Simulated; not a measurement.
**A run on Sc2Al that went wrong**

Someone meant to compute Sc2Al with PBEsol, plane waves and PAW and wrote this input.

```yaml
crystal:
  lattice:
    - [4.8926114005, 0.0, 0.0]
    - [-2.4463057002, 4.2371257637, 0.0]
    - [0.0, 0.0, 6.16142057]
  atoms:
    - { symbol: Sc, position: [-0.0454534433, -0.0017809822, -0.013687226] }
    - { symbol: Sc, position: [-0.0284268869, -0.0368989275, 0.4837336441] }
    - { symbol: Sc, position: [0.3456884097, 0.6825430099, 0.7278204777] }
    - { symbol: Sc, position: [0.6486893173, 0.3512320196, 0.2574047799] }
    - { symbol: Al, position: [0.2817314936, 0.6605338101, 0.2532401054] }
    - { symbol: Al, position: [0.6469077217, 0.3281735927, 0.781763853] }
basis:
  ecutwfc: 420
kpoints:
  mp_grid: { grid: [6, 6, 4] }
hamiltonian:
  xc: pbesol
scf:
  occupations: { method: gaussian, width: 0.1 }
output:
  forces: true
  stress: true
  eigenvalues: true
relax:
  adjacent_minimum: "off"
  f_tol: 0.005
  max_steps: 2
  cell: { stress_tol: 0.05 }
```

Command:

```bash
dft run input.yaml --threads 1 --pin off --max-ram 2560MiB --backend cpu --events-out ev --progress --plain --runs-dir out
```

From the log (HF is the Harris–Foulkes energy, dr2 the density residual in eV):

```text
Symmetry: 1 space group operations
Space group: P1 (ITA 1), of the structure as read, at distance tolerance 5.0e-5 Å
k-points: 76 of 144 (time reversal used)
PAW frozen core: Sc, regenerated for the run's functional, and the local potential with it (the file was generated under x = pbe(κ = 0.804, μ = 0.2195), c = pbe(β = 0.0667))
PAW frozen core: Al, regenerated for the run's functional, and the local potential with it (the file was generated under x = pbe(κ = 0.804, μ = 0.2195), c = pbe(β = 0.0667))
Initial density: superposition of atomic densities, corrected by the library's trained network
SCF iter   1: HF=-9496.302125 eV  Δρ=5.06e-3  dr2=4.11e-2
SCF iter   2: HF=-9496.292012 eV  Δρ=2.17e-3  dr2=7.60e-3
SCF iter   3: HF=-9496.290135 eV  Δρ=5.61e-4  dr2=4.87e-4
SCF iter   4: HF=-9496.290059 eV  Δρ=1.01e-4  dr2=2.16e-5
   ...
SCF 1 converged in 6 iterations: F = -9496.290055 eV  dr2 = 5.45e-8
relax step   1: F+E_penalty+E_count = -9496.29005529 eV  Δ(F+E_penalty+E_count) = +0.000e0 eV  max|allowed force component| = 9.801e-1 eV/Å  Δτ_max = 0.0000 Å  P = -0.986 GPa  Ω = 127.730 Å³  (6 SCF iters, dr2 threshold 1.00e-7 eV, accepted)
Crystal: 6 atoms, lattice volume = 123.041 Å³
Basis set: ecut = 420 eV, 2373 PW (Γ), exchange–correlation on 72×72×90 points (8 copies of the dense FFT grid, shifted against one another)
Initial density: handed on by an earlier stage of this run
SCF iter   7: HF=-9496.677718 eV  Δρ=2.83e-6  dr2=9.64e-9
SCF iter   8: HF=-9496.677718 eV  Δρ=5.49e-7  dr2=5.54e-10
SCF iter   9: F=-9496.677718 eV  HF=-9496.677718 eV  Δρ=1.15e-7  dr2=1.87e-11
SCF 2 converged in 9 iterations: F = -9496.677718 eV  dr2 = 1.87e-11
relax step   2: F+E_penalty+E_count = -9496.67771782 eV  Δ(F+E_penalty+E_count) = -3.877e-1 eV  max|allowed force component| = 4.067e-1 eV/Å  Δτ_max = 0.1998 Å  P = +0.694 GPa  Ω = 123.041 Å³  energy of the carried Pulay correction = +7.095e-4 eV  (9 SCF iters, accepted)
Step failed. What follows is not a result of the run: it is the report of the last solve that finished, which converged after 9 SCF iterations.
Free energy (F): -9496.677718 eV
E sigma→0 (E₀):  -9496.658686 eV
Entropy (-TS):   -0.038064 eV (-6.344 meV/atom)
Fermi energy:    9.441270 eV
--- Forces (eV/Å), atoms counted from 1 ---
  atom   1  Sc    -0.08009887    -0.12497949    -0.05466987
  atom   2  Sc    -0.18036020    -0.11238794     0.02647237
  atom   3  Sc     0.38206476     0.40667935     0.12257759
  atom   4  Sc     0.24513734     0.36643940    -0.04395532
  atom   5  Al    -0.00910730    -0.25441017     0.03392180
  atom   6  Al    -0.35763613    -0.28134184    -0.08434667
--- Stress (GPa, compression-positive) ---
        0.881075       0.225833      -0.040411
        0.225833       0.834294       0.002928
       -0.040411       0.002928       0.292996
  P = ⅓ Tr σ = 0.6695 GPa (6.695 kbar)
```

Problem. Name the fault and the cure.

Solution. The fault is a relaxation cut at too few steps. Forces or stress still stood over their tolerances at the last step allowed. The cure is more steps.

Mended input, as a difference:

```diff
 relax:
-  max_steps: 2
+  max_steps: 100
```

The mended run converges, with no gap, a pressure of 0.00 GPa.

The mended run took 2.1 min on 1 thread of Intel(R) Xeon(R) Platinum 8259CL CPU @ 2.50GHz (Skylake/Cascade Lake), with other jobs on the host, peak memory 0.56 GiB.